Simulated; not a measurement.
# A point defect in Si

Level of theory: DFT PBEsol, scalar-relativistic, plane waves, PAW. (420 eV cutoff, 3×3×3 k-mesh, Gaussian smearing of 0.02 eV, collinear spin in charge +1, -1 alone)

Host crystal, relaxed:

```xyz
2
Lattice="0.0000 2.7169 2.7169 2.7169 0.0000 2.7169 2.7169 2.7169 0.0000" Properties=species:S:1:pos:R:3 pbc="T T T"
Si    1.3585    1.3585    1.3585
Si    0.0000    0.0000    0.0000
```

Supercell of 32 atoms, rows in host cell vectors: 1 -3 1; -3 1 1; 1 1 -3. Atoms relax at the host's cell from a start displaced at random by 0.05 Å near the defect, so other minima may exist. The cell is small, so energies carry finite-size errors of tenths of an eV. The host's Kohn–Sham gap is 0.46 eV. Atoms are taken from and returned to the elements' standard states. Charged cells are corrected for image charges with the computed static dielectric tensor (mean 13.3) and aligned with the host's potential at far atoms (alignment terms reach 0.47 eV; the program doubts the alignment in some charges, where it is up to 0.47 eV). No band-filling term is added, and the Fermi level counts from the host's valence band top.

Spin-orbit coupling is left out, which matters for the bands and energies of heavy elements. Starting moments were lost in some runs.

The defect is a foreign atom on a Si site at (0.250, 0.250, 0.250) of the host cell.

```tsv
charge	E_f at the valence band top (eV)	over the neutral state (eV)	moment (μB)	largest move (Å)	atoms near the site
+1	1.56	0.15	0.00	0.22	4 Si at 2.58 Å
0	1.41	0.00	0.00	0.21	4 Si at 2.57 Å
-1	2.07	0.66	0.00	0.23	4 Si at 2.58 Å
```

Among the charges computed the stable one is 0 at the valence band top and stays so across the gap. In charge +1, -1 the extra carrier would gain by moving to a band edge of the host, so it isn't bound in the gap. In charge +1, -1 the cell has partly filled bands: a level of the defect may be part filled, the carrier may sit in the host's bands, or levels may cross between the k points, so transitions that involve it are doubtful. Without the alignment that the program doubts, the level (+1/0) would lie at 0.17 eV, inside the gap, so these runs don't decide whether the defect changes charge there.

Question: Which element is it? Judge by the nearest distance in charge 0 and covalent radii.
A. Nb
B. Pb
C. Br
D. B
E. Sr

Answer: B. The nearest neighbour is Si at 2.57 Å, and the summed covalent radii with Si are 1.95 Å for B, 2.31 Å for Br, 2.75 Å for Nb, 2.57 Å for Pb, 3.06 Å for Sr, so Pb fits best. Bonds can miss such sums by a tenth of an ångström or more.

Timing: 6 of the runs behind this took 0.85 s to 5.3 min of wall time each (median 67 s), on 1 to 4 threads of Arm Neoverse V2 (where recorded). Of these: PBEsol single point, 5.3 s on 4 threads; PBEsol relaxation (3 runs), 2.2 to 5.3 min each on 4 threads. Launch command of the longest: `dft run input.yaml --threads 4 --pin off --max-ram 10240MiB --backend cpu --events-out ev --progress --plain --runs-dir out`. The times give a sense of scale, and aren't a controlled comparison. Some machines were shared with other jobs. The program was a development build.
